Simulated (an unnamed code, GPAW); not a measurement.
# TiRh3: energy against volume and a worked fit

```xyz
4
Lattice="3.8220 0.0000 0.0000 0.0000 3.8220 0.0000 0.0000 0.0000 3.8220" Properties=species:S:1:pos:R:3 pbc="T T T"
Rh    1.9110    1.9110    0.0000
Rh    1.9110    0.0000    1.9110
Rh    0.0000    1.9110    1.9110
Ti    0.0000    0.0000    0.0000
```

The cell was scaled at fixed shape and fractions and run with the unnamed code, all-electron LAPW, scalar-relativistic; PBEsol, k mesh 7 × 7 × 7 on the cell of 4 atoms, fermi-dirac occupations of 0.05 eV, no spin polarisation, no spin-orbit coupling. Energies are those that the program minimises, any entropy of the smearing included. For a metal such a mesh isn't converged to the digits shown.

```csv
V (Å³/atom),energy over the lowest row (meV/atom)
13.1202,23.04
13.3993,?
13.6785,0.00
13.9576,3.11
14.2368,14.54
14.5159,33.37
14.7951,58.76
```

Problem. Fit the third-order Birch-Murnaghan form, give V0, B0 and B′, and predict the energy left open.

Solution. With y = (V0/V)^(2/3), E = E0 + (9 V0 B0/16) [(y - 1)³ B′ + (y - 1)² (6 - 4y)]. Least squares through the rows shown give V0 = 13.7202 Å³/atom, E0 = -0.10 meV, B0 = 259.2 GPa (1 eV/Å³ = 160.218 GPa) and B′ = 4.81, with a largest miss of 0.01 meV. At V = 13.3993 the form with these constants gives 6.26 meV; the run gave 6.26 meV an atom. Other set-ups at this level, from all their volumes (Å³/atom, GPa): GPAW, PAW data sets generated for this functional: V0 13.821, B0 255.2.

Wall times with 4 atoms in the input: PBEsol equation of state in the unnamed code, 2 min on 2 threads of Arm Neoverse V1. The hosts were shared, and the unnamed code was a development build.
